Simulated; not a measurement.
AlAs, space group P6_3mc: an equation of state with a fit, run with the program's Python interface.

`alas.py`
```python
'''Equation of state of AlAs.'''

import dft as az
import numpy as np
from pymatgen.analysis.eos import EOS

VECTORS = np.array([
    [4.002394, 0.0, 0.0],
    [-2.001197, 3.466175, 0.0],
    [0.0, 0.0, 6.577805],
])
SITES = [
    ('Al', [1 / 3, 2 / 3, 0.000683]),
    ('Al', [2 / 3, 1 / 3, 0.500683]),
    ('As', [1 / 3, 2 / 3, 0.375317]),
    ('As', [2 / 3, 1 / 3, 0.875317]),
]


def make_crystal(cell):
    crystal = az.Crystal(lattice=az.Lattice.of(cell))
    for symbol, position in SITES:
        crystal = crystal.atom(symbol, position)
    return crystal

# uniform scaling of the cell
volumes, energies = [], []
for scale in np.linspace(0.95, 1.07, 5):
    cell = VECTORS * scale ** (1 / 3)
    calc = (
        make_crystal(cell).calculation()
        .functional('pbesol')
        .basis(510)
        .occupations(az.OccupationsMethod.FERMI_DIRAC, width=0.02)
        .kpoints(6, 6, 4)
    )
    report = calc.run(threads=1, pin='off').report
    volumes.append(abs(np.linalg.det(cell)) / len(SITES))
    energies.append(report['free_energy_ev'] / len(SITES))
    print(f'V = {volumes[-1]:8.4f} A^3/atom  F = {energies[-1]:.5f} eV/atom')

for form in ['birch_murnaghan']:
    fit = EOS(eos_name=form).fit(volumes, energies)
    print(f'{form:18s} V0 {fit.v0:8.4f} A^3/atom  B0 {fit.b0_GPa:7.1f} GPa  B1 {fit.b1:5.2f}')
```

From its runs, with one value withheld:

| V (Å³/atom) | F less the lowest row shown (meV/atom) |
| --- | --- |
| 21.673 | ? |
| 22.357 | 1.98 |
| 23.042 | 0.00 |
| 23.726 | 6.86 |
| 24.410 | 21.26 |

What is the missing energy at 21.673 Å³ an atom?

A third-order Birch-Murnaghan fit, E = E0 + (9 V0 B0 / 16) [(t - 1)³ B' + (t - 1)² (6 - 4t)] with t = (V0/V)^(2/3), through the 4 rows shown gives V0 = 22.839 Å³, B0 = 72.3 GPa, B' = 4.32 and E0 = -0.40 meV. At V = 21.673 Å³, t = 1.03557, and the fit extrapolates to 14.35 meV. The run gave 14.33 meV, a miss of 0.02 meV.

Notes:
- Shape and fractional positions are held along the curve, so the bulk modulus is an upper value where they are free to relax, by a factor of two or more in layered or hydrogen-bonded cells.
- The structure comes from a database of computed cells and needn't be a stable or known phase.
- The whole script took 22 s on 1 thread of Arm Neoverse V1 (shared host), peak memory 0.47 GiB.
